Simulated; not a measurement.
Crystal: TiAu.

```
Au Ti
1.0
     2.98648    0.00000    0.00000
    -1.49324    2.58636    0.00000
     0.00000    0.00000    4.55402
Au Ti
1 1
Direct
  0.33333 0.66667 0.50000
  0.00000 0.00000 0.00000
```

Measurements of this composition are mostly on another form, of space group No. 51.

Base run:

```yaml
Program: an electronic-structure code
Functional: PBEsol
Potentials_or_basis: all-electron LAPW, scalar-relativistic
Cutoff: 238 eV
Density_cutoff: 950 eV
Basis_error_allowed: 0.001 eV/atom
k_mesh: 8 × 8 × 4
Occupations: fermi-dirac, width 0.05 eV
Spin: no spin polarisation
```

Its results: pressure -7.2 GPa.

The run is repeated on the same cell with these changes: potentials or basis from all-electron LAPW, scalar-relativistic to all-electron LAPW, relativistic spinors; spin from no spin polarisation to spin-orbit coupling, no magnetisation. What comes out?

Pressure -8.2 GPa.

Caveats: the k mesh is thin for a metal, which can move the energy by tens of meV per atom.

Not every run made on this cell is shown here.

Wall time of the runs with 2 atoms in the input: PBEsol band structure, 24 s; PBEsol band structure with spin-orbit coupling, 2.7 min. They ran on one thread of Arm Neoverse V2. The times give a sense of scale, and aren't a controlled comparison. The hosts were shared, so the times are rough. The program was a development build.
